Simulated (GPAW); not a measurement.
Here is a GPAW 26.7.0 calculation.

The input run.py:

```python
from ase.eos import EquationOfState
from ase.io import Trajectory, read
from ase.units import GPa
from gpaw import GPAW, PW

atoms = read('InP.cif')

traj = Trajectory('eos.traj', 'w')
volumes, energies = [], []
for x in [0.94, 0.96, 0.98, 1.0, 1.02, 1.04, 1.06]:
    a = atoms.copy()
    a.set_cell(atoms.cell * x**(1 / 3), scale_atoms=True)
    calc = GPAW(mode=PW(600),
                xc='MGGA_X_SCAN+MGGA_C_SCAN',
                kpts={'size': (6, 6, 6), 'gamma': True},
                occupations={'name': 'fermi-dirac', 'width': 0.05},
                nbands=18,
                convergence={'density': 1e-05, 'energy': 1e-05},
                maxiter=150,
                txt=f'eos-{x:.2f}.txt')
    a.calc = calc
    energies.append(a.get_potential_energy(force_consistent=True))
    volumes.append(a.get_volume())
    p = -a.get_stress()[:3].mean() / GPa
    calc.write(f'eos-{x:.2f}.gpw')
    traj.write(a)
    print(f'{x:.2f} {volumes[-1]:10.4f} A^3 {energies[-1]:14.6f} eV {p:9.3f} GPa', flush=True)

v0, e0, B = EquationOfState(volumes, energies, eos='birchmurnaghan').fit()
print(f'V0 = {v0:.4f} A^3, E0 = {e0:.6f} eV, B0 = {B / GPa:.2f} GPa')
```

Contents of InP.cif:

```cif
data_InP
_cell_length_a 4.14435284
_cell_length_b 4.14435284
_cell_length_c 4.14435284
_cell_angle_alpha 60.00000000
_cell_angle_beta 60.00000000
_cell_angle_gamma 60.00000000
_space_group_name_H-M_alt 'P1'
_space_group_name_Hall 'P 1'
_space_group_IT_number 1
loop_
_space_group_symop_operation_xyz
'x,y,z'
loop_
_atom_site_label
_atom_site_type_symbol
_atom_site_symmetry_multiplicity
_atom_site_Wyckoff_symbol
_atom_site_fract_x
_atom_site_fract_y
_atom_site_fract_z
_atom_site_occupancy
In1 In 1 a 0.0000000000 0.0000000000 0.0000000000 1
P1 P 1 a 0.7500000000 0.7500000000 0.7500000000 1
```

Potentials or basis: GPAW PAW data sets (gpaw-data 1.2.1), pw.

Command:

```console
$ OMP_NUM_THREADS=1 python run.py
```

Q: Predict the equilibrium volume.

A: 25.50 Å³/atom (rough: see the caveat).

Q: Estimate the bulk modulus.

A: 69 GPa (rough).

Energy against volume, from the lowest point:
```tsv
volume (Å³/atom)	energy (meV/atom)
23.657	32.76
24.160	16.52
24.663	6.00
25.167	0.67
25.670	0.00
26.173	3.47
26.677	10.64
```

Caveat: the PAW data sets were made with another functional, which shifts forces and pressure a little.

Timing: the SCAN equation of state behind this (2 atoms in its input) took 4 min of wall time on one thread of Arm Neoverse V1. The host was shared with other jobs.
